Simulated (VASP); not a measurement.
# InP (P6_3mc) in VASP: a series of runs

One crystal, InP, is run at these levels: HSE06, r2SCANh; tasks: single point.

Everything below comes from runs of VASP 6.6.1. Logs are shortened: lines on timing, memory, paths and dates and some standing lists are left out, and cuts for length are marked.

### 1 The crystal as given

It takes space group P6_3mc (No. 186, hexagonal). The conventional cell has a = 4.168 Å, b = 4.168 Å, c = 6.840 Å, α = 90.00°, β = 90.00°, γ = 120.00°. Around In (site symmetry 3m) lie 4 P at 2.55 to 2.56 Å. P (site symmetry 3m) has 4 In at 2.55 to 2.56 Å as nearest neighbours.

Measurements of this composition are mostly on another form, of space group No. 216.

### 2 Single point, HSE06

File POSCAR:

```
InP
1.0
    4.1681106500      0.0000000000      0.0000000000
   -2.0840553300      3.6096897100      0.0000000000
    0.0000000000      0.0000000000      6.8399900700
In P
2 2
Direct
    0.6666666667      0.3333333333      0.5001962500
    0.3333333333      0.6666666667      0.0001962000
    0.6666666667      0.3333333333      0.8748047500
    0.3333333333      0.6666666667      0.3748047500
```

File INCAR.step1:

```
ALGO = Normal
EDIFF = 1E-5
ENCUT = 520
GGA = PE
ISIF = 2
ISMEAR = 0
LASPH = True
LCHARG = False
LREAL = False
LWAVE = True
NBANDS = 26
NELM = 100
PREC = Accurate
SIGMA = 0.01
```

File INCAR.step2:

```
ALGO = Normal
EDIFF = 1E-7
ENCUT = 520
GGA = PE
HFSCREEN = 0.2079
ISIF = 2
ISMEAR = 0
ISTART = 1
LASPH = True
LCHARG = False
LHFCALC = True
LREAL = False
LWAVE = False
NBANDS = 26
NELM = 100
PREC = Accurate
PRECFOCK = Normal
SIGMA = 0.01
```

File KPOINTS:

```
k-points
0
Gamma
  3 3 2
```

Potentials or basis: VASP PAW PBE potentials, release 64 (In_d, P).

Launch:

```console
$ cat potpaw_PBE.64/In_d/POTCAR potpaw_PBE.64/P/POTCAR > POTCAR
$ cp INCAR.step1 INCAR
$ mpirun -np 1 vasp_std > vasp.out
$ cp INCAR.step2 INCAR
$ mpirun -np 1 vasp_std > vasp.out
```

OUTCAR:

```text
EDIFF = 1E-7
   ENCUT = 520
   GGA = PE
   HFSCREEN = 0.2079
   ISIF = 2
   ISMEAR = 0
   ISTART = 1
   LASPH = True
   LHFCALC = True
   LREAL = False
   NELM = 100
   PREC = Accurate
   PRECFOCK = Normal

 ion  position               nearest neighbor table
   1  0.667  0.333  0.500-   4 2.55   4 2.55   4 2.55   3 2.56
   2  0.333  0.667  0.000-   3 2.55   3 2.55   3 2.55   4 2.56
   3  0.667  0.333  0.875-   2 2.55   2 2.55   2 2.55   1 2.56
   4  0.333  0.667  0.375-   1 2.55   1 2.55   1 2.55   2 2.56

  LATTYP: Found a hexagonal cell.
 ALAT       =     4.1681106500
 C/A-ratio  =     1.6410289084

  Lattice vectors:

 A1 = (   4.1681106500,   0.0000000000,   0.0000000000)
 A2 = (  -2.0840553300,   3.6096897100,   0.0000000000)
 A3 = (   0.0000000000,   0.0000000000,   6.8399900700)

Analysis of symmetry for initial positions (statically):
=====================================================================
 Subroutine PRICEL returns:
 Original cell was already a primitive cell.

 Routine SETGRP: Setting up the symmetry group for a
 hexagonal supercell.

 Subroutine GETGRP returns: Found 12 space group operations
 (whereof  6 operations were pure point group operations)
 out of a pool of 24 trial point group operations.

The static configuration has the point symmetry C_3v.
 The point group associated with its full space group is C_6v.

Analysis of symmetry for dynamics (positions and initial velocities):
=====================================================================
 Subroutine PRICEL returns:
 Original cell was already a primitive cell.

 Routine SETGRP: Setting up the symmetry group for a
 hexagonal supercell.

 Subroutine GETGRP returns: Found 12 space group operations
 (whereof  6 operations were pure point group operations)
 out of a pool of 24 trial point group operations.

The dynamic configuration has the point symmetry C_3v.
 The point group associated with its full space group is C_6v.

 Subroutine INISYM returns: Found 12 space group operations
 (whereof  6 operations are pure point group operations),
 and found     1 'primitive' translations

----------------------------------------------------------------------------------------

                                     Primitive cell

  volume of cell :     102.9117

  direct lattice vectors                    reciprocal lattice vectors
     4.168110650  0.000000000  0.000000000     0.239916855  0.138516061  0.000000000
    -2.084055330  3.609689710  0.000000000     0.000000000  0.277032122  0.000000000
     0.000000000  0.000000000  6.839990070     0.000000000  0.000000000  0.146199043

  length of vectors
     4.168110650  4.168110654  6.839990070     0.277032122  0.277032122  0.146199043

  position of ions in fractional coordinates (direct lattice)
     0.666666667  0.333333333  0.500196250
     0.333333333  0.666666667  0.000196200
     0.666666667  0.333333333  0.874804750
     0.333333333  0.666666667  0.374804750

  ion indices of the primitive-cell ions
   primitive index   ion index
                 1           1
                 2           2
                 3           3
                 4           4

----------------------------------------------------------------------------------------

 KPOINTS: k-points

Automatic generation of k-mesh.
 Grid dimensions read from file:
 generate k-points for:    3    3    2

 Generating k-lattice:

  Cartesian coordinates                     Fractional coordinates (reciprocal lattice)
     0.079972285  0.046172020  0.000000000     0.333333333  0.000000000  0.000000000
     0.000000000  0.092344041  0.000000000     0.000000000  0.333333333  0.000000000
     0.000000000  0.000000000  0.073099521     0.000000000  0.000000000  0.500000000

  Length of vectors
     0.092344041  0.092344041  0.073099521

  Shift w.r.t. Gamma in fractional coordinates (k-lattice)
     0.000000000  0.000000000  0.000000000

 Subroutine IBZKPT returns following result:
 ===========================================

 Found      6 irreducible k-points:

 Following reciprocal coordinates:
            Coordinates               Weight
  0.000000  0.000000  0.000000      1.000000
  0.333333 -0.000000  0.000000      6.000000
  0.333333  0.333333  0.000000      2.000000
  0.000000  0.000000  0.500000      1.000000
  0.333333 -0.000000  0.500000      6.000000
  0.333333  0.333333  0.500000      2.000000
   k-points           NKPTS =      6   k-points in BZ     NKDIM =     18   number of bands    NBANDS=     26
   number of dos      NEDOS =    301   number of ions     NIONS =      4
   total plane-waves  NPLWV =  55296
   dimension x,y,z NGX =    32 NGY =   32 NGZ =   54
   dimension x,y,z NGXF=    64 NGYF=   64 NGZF=  108
   ions per type =               2   2
   NGX,Y,Z   is equivalent  to a cutoff of  12.76, 12.76, 13.12 a.u.
   NGXF,Y,Z  is equivalent  to a cutoff of  25.53, 25.53, 26.25 a.u.
 SYSTEM =  unknown system
   PREC   = accura    normal or accurate (medium, high low for compatibility)
   ISTART =      1    job   : 0-new  1-cont  2-samecut
   ICHARG =      0    charge: 1-file 2-atom 10-const
   ISPIN  =      1    spin polarized calculation?
   LNONCOLLINEAR =      F non collinear calculations
   LSORBIT =      F    spin-orbit coupling
   LASPH  =      T    aspherical Exc in radial PAW
   ENCUT  =  520.0 eV  38.22 Ry    6.18 a.u.   7.75  7.75 12.72*2*pi/ulx,y,z
   NELM   =    100;   NELMIN=  2; NELMDL=  0     # of ELM steps
   EDIFF  = 0.1E-06   stopping-criterion for ELM
   LREAL  =      F    real-space projection
   EDIFFG = 0.1E-05   stopping-criterion for IOM
   NSW    =      0    number of steps for IOM
   IBRION =     -1    ionic relax: 0-MD 1-quasi-New 2-CG
   NFREE  =      0    steps in history (QN), initial steepest desc. (CG)
   ISIF   =      2    stress and relaxation
   ISYM   =      3    0-nonsym 1-usesym 2-fastsym
   POTIM  = 0.5000    time-step for ionic-motion
   TEBEG  =    0.0;   TEEND  =   0.0 temperature during run
   PSTRESS=    0.0 pullay stress
   NELECT =      36.0000    total number of electrons
   NUPDOWN=      -1.0000    fix difference up-down
   EMIN   =  10.00;   EMAX   =-10.00  energy-range for DOS
   EFERMI =   0.00;   METHOD = LEGACY
   ISMEAR =     0;   SIGMA  =   0.01  broadening in eV -4-tet -1-fermi 0-gaus
   EFERMI_NEDOS =   21; number of points for ismear=-14 and -15
   IALGO  =     38    algorithm
   IMIX   =      1    mixing-type and parameters
     AMIX     =   0.40;   BMIX     =  1.00
     AMIX_MAG =   1.60;   BMIX_MAG =  1.00
  volume/ion in A,a.u.               =      25.73       173.62
  Fermi-wavevector in a.u.,A,eV,Ry     =   1.153509  2.179815 18.103666  1.330582
  Thomas-Fermi vector in A             =   2.290152
   LORBIT       =      0    0 simple, 1 ext, 2 COOP (PROOUT), +10 PAW based schemes
   GGA     = PE    functional components
   LHFCALC =     T    Hartree Fock is set to
   PRECFOCK=normal    Normal, Fast or Accurate (Low or Medium for compatibility)
   ENCUT4O =  -1.0   cutoff for four orbital integrals eV
   NKREDX  =     1    reduce k-point grid by
   NKREDY  =     1    reduce k-point grid by
   NKREDZ  =     1    reduce k-point grid by
   AEXX    =    0.2500 exact exchange contribution
   HFSCREEN=    0.2079 screening length (either q_TF or 0.3 A-1)
   HFSCREENC=   0.2079 screening length for correlation (either q_TF or 0.3 A-1)
   ENCUTFOCK=  -1.0 apply spherical cutoff to Coloumb kernel
   IVDW    =     0    specifies the selected vdW correction
   LEPSILON=     F    determine dielectric tensor
   LRPA    =     F    only Hartree local field effects (RPA)
 non-spin polarized calculation
 Gauss-broadening in eV      SIGMA  =   0.01
  energy-cutoff  :      520.00
  volume of cell :      102.91
 maximum number of plane-waves:      2802
 NGX is ok and might be reduce to    32
  NGX = 24; NGY = 24; NGZ = 40

 number of electron      36.0000001 magnetization

 Free energy of the ion-electron system (eV)
  ---------------------------------------------------
  ext. energy  EPLUGINS =         0.00000000
  ---------------------------------------------------
  free energy    TOTEN  =       -19.62069077 eV

  energy without entropy =      -19.62069077  energy(sigma->0) =      -19.62069077

 E-fermi :   4.6526     XC(G=0):  -7.6263

 val. band max:        4.5895561927   @ k =   0.0000   0.0000   0.0000
 cond. band min:       6.0915242267   @ k =   0.0000   0.0000   0.0000
 fundamental gap:      1.5019680340
 Fermi energy:         4.6525983267

 k-point     1 :       0.0000    0.0000    0.0000
  band No.  band energies     occupation
      1     -11.4259      2.00000
      2     -11.3213      2.00000
      3     -11.3094      2.00000
      4     -11.3094      2.00000
      5     -11.2864      2.00000
      6     -11.2864      2.00000
[... 18 lines left out ...]
     25      10.9799      0.00000
     26      13.2838      0.00000

 k-point     2 :       0.3333   -0.0000    0.0000
  band No.  band energies     occupation
      1     -11.4653      2.00000
      2     -11.3965      2.00000
      3     -11.2899      2.00000
      4     -11.2815      2.00000
      5     -11.2436      2.00000
      6     -11.2427      2.00000
[... 18 lines left out ...]
     25      12.3419      0.00000
     26      13.1643      0.00000

 k-point     3 :       0.3333    0.3333    0.0000
  band No.  band energies     occupation
      1     -11.4467      2.00000
      2     -11.4467      2.00000
      3     -11.2888      2.00000
      4     -11.2475      2.00000
      5     -11.2475      2.00000
      6     -11.2381      2.00000
[... 18 lines left out ...]
     25      12.3773      0.00000
     26      12.3773      0.00000

 k-point     4 :       0.0000    0.0000    0.5000
  band No.  band energies     occupation
      1     -11.3740      2.00000
      2     -11.3740      2.00000
      3     -11.2993      2.00000
      4     -11.2993      2.00000
      5     -11.2993      2.00000
      6     -11.2993      2.00000
[... 18 lines left out ...]
     25      10.6905      0.00000
     26      10.6905      0.00000

 k-point     5 :       0.3333   -0.0000    0.5000
  band No.  band energies     occupation
      1     -11.4316      2.00000
      2     -11.4316      2.00000
      3     -11.2700      2.00000
      4     -11.2700      2.00000
      5     -11.2607      2.00000
      6     -11.2607      2.00000
[... 18 lines left out ...]
     25      12.2623      0.00000
     26      12.2623      0.00000

 k-point     6 :       0.3333    0.3333    0.5000
  band No.  band energies     occupation
      1     -11.4439      2.00000
      2     -11.4439      2.00000
      3     -11.2576      2.00000
      4     -11.2576      2.00000
      5     -11.2553      2.00000
      6     -11.2553      2.00000
[... 18 lines left out ...]
     25      13.1054      0.00000
     26      13.1096      0.00000

------------------------ aborting loop because EDIFF is reached ----------------------------------------

  FORCE on cell =-STRESS in cart. coord.  units (eV):
  Direction    XX          YY          ZZ          XY          YZ          ZX
  --------------------------------------------------------------------------------------
  -------------------------------------------------------------------------------------
  Total        0.4351799      0.4351799     -0.6142840     -0.0000000      0.0000000      0.0000000
  in kB        6.7750860      6.7750860     -9.5634629     -0.0000000      0.0000000      0.0000000
  external PRESSURE =       1.3289030 kB  Pullay stress =       0.0000000 kB

 VOLUME and BASIS-vectors are now :
 -----------------------------------------------------------------------------
  energy-cutoff  :      520.00
  volume of cell :      102.91
      direct lattice vectors                 reciprocal lattice vectors
     4.168110650  0.000000000  0.000000000     0.239916855  0.138516061  0.000000000
    -2.084055330  3.609689710  0.000000000     0.000000000  0.277032122  0.000000000
     0.000000000  0.000000000  6.839990070     0.000000000  0.000000000  0.146199043

 POSITION                                       TOTAL-FORCE (eV/Angst)
 -----------------------------------------------------------------------------------
      2.08406      1.20323      3.42134        -0.000000      0.000000      0.047153
     -0.00000      2.40646      0.00134         0.000000     -0.000000      0.047153
      2.08406      1.20323      5.98366        -0.000000      0.000000     -0.047153
     -0.00000      2.40646      2.56366        -0.000000     -0.000000     -0.047153
 -----------------------------------------------------------------------------------
    total drift:                               -0.000007     -0.000002      0.000209

  FREE ENERGIE OF THE ION-ELECTRON SYSTEM (eV)
  ---------------------------------------------------
  free  energy   TOTEN  =       -19.6206907710 eV

  energy  without entropy=      -19.6206907710  energy(sigma->0) =      -19.62069077
```

Run time: 7.1 min. Hardware: 1 thread of Intel Xeon Platinum 8488C (Sapphire Rapids), shared host; peak memory 0.34 GiB.

Results:

* Free energy: -19.6207 eV
* Pressure: 0.1 GPa
* Largest force: 0.047 eV/Å
* Band gap on the k mesh: 1.50 eV, direct

Forces in eV/Å, atoms in the order of the input:
```
In   0.000  0.000  0.047
In   0.000  0.000  0.047
P    0.000  0.000 -0.047
P    0.000  0.000 -0.047
```

Stress tensor (GPa, compression positive):
```
 0.68  0.00  0.00
 0.00  0.68  0.00
 0.00  0.00 -0.96
```

Levels at points of the mesh, in eV from the valence-band top:
```tsv
k point	band 15	band 16	band 17	band 18	band 19	band 20	band 21	band 22
(0.00, 0.00, 0.00)	-1.11	-0.06	0.00	0.00	1.50	1.99	4.77	4.77
(0.00, 0.00, 0.50)	-0.61	-0.61	-0.61	-0.61	2.60	2.60	5.41	5.41
```

Caveat: the k mesh is coarse (spacing up to 0.58 Å⁻¹), so the values aren't converged, least of all with exact exchange; the PAW data sets were made with another functional, which shifts forces and pressure a little; spin-orbit coupling is left out, which moves the levels of the heavy elements.

### 3 Single point, r2SCANh

POSCAR is that of step 2.

File INCAR.step1:

```
ALGO = Normal ; EDIFF = 1E-5
ENCUT = 520 ; GGA = PE
ISIF = 2 ; ISMEAR = 0
LASPH = T ; LCHARG = F
LREAL = F ; LWAVE = T
NBANDS = 26 ; NELM = 100
PREC = Accurate ; SIGMA = 0.01
```

File INCAR.step2:

```
AEXX = 0.1 ; ALGO = Normal
EDIFF = 1E-7 ; ENCUT = 520
HFRCUT = -1 ; ISIF = 2
ISMEAR = 0 ; ISTART = 1
LASPH = T ; LCHARG = F
LHFCALC = T ; LMIXTAU = T
LREAL = F ; LWAVE = F
METAGGA = R2SCAN ; NBANDS = 26
NELM = 100 ; PREC = Accurate
PRECFOCK = Normal ; SIGMA = 0.01
```

KPOINTS is that of step 2.

Potentials or basis: VASP PAW PBE potentials, release 64 (In_d, P).

Launch:

```console
$ cat potpaw_PBE.64/In_d/POTCAR potpaw_PBE.64/P/POTCAR > POTCAR
$ cp INCAR.step1 INCAR
$ mpirun -np 1 vasp_std > vasp.out
$ cp INCAR.step2 INCAR
$ mpirun -np 1 vasp_std > vasp.out
```

It took 13 min on 1 thread of Intel Xeon Platinum 8488C (Sapphire Rapids), shared host; peak memory 0.25 GiB.

The run converged. Its results:

```
Free energy            : -61.4724 eV
Pressure               : -0.2 GPa
Largest force          : 0.055 eV/Å
Band gap on the k mesh : 1.65 eV, direct
```

Forces on the atoms (eV/Å):
```
In   0.000  0.000  0.055
In   0.000  0.000  0.055
P    0.000  0.000 -0.055
P    0.000  0.000 -0.055
```

Stress tensor (GPa, compression positive):
```
 0.27  0.00  0.00
 0.00  0.27  0.00
 0.00  0.00 -1.26
```

Levels at points of the mesh, in eV from the valence-band top:
```tsv
k point	band 14	band 15	band 16	band 17	band 18	band 19	band 20	band 21	band 22	band 23
(0.00, 0.00, 0.00)	-1.09	-1.09	-0.06	0.00	0.00	1.65	2.11	4.84	4.84	5.19
(0.00, 0.00, 0.50)	-3.60	-0.60	-0.60	-0.60	-0.60	2.72	2.72	5.47	5.47	5.47
```

Caveat: the k mesh is coarse (spacing up to 0.58 Å⁻¹), so the values aren't converged, least of all with exact exchange; the PAW data sets were made with another functional, which shifts forces and pressure a little; spin-orbit coupling is left out, which moves the levels of the heavy elements.
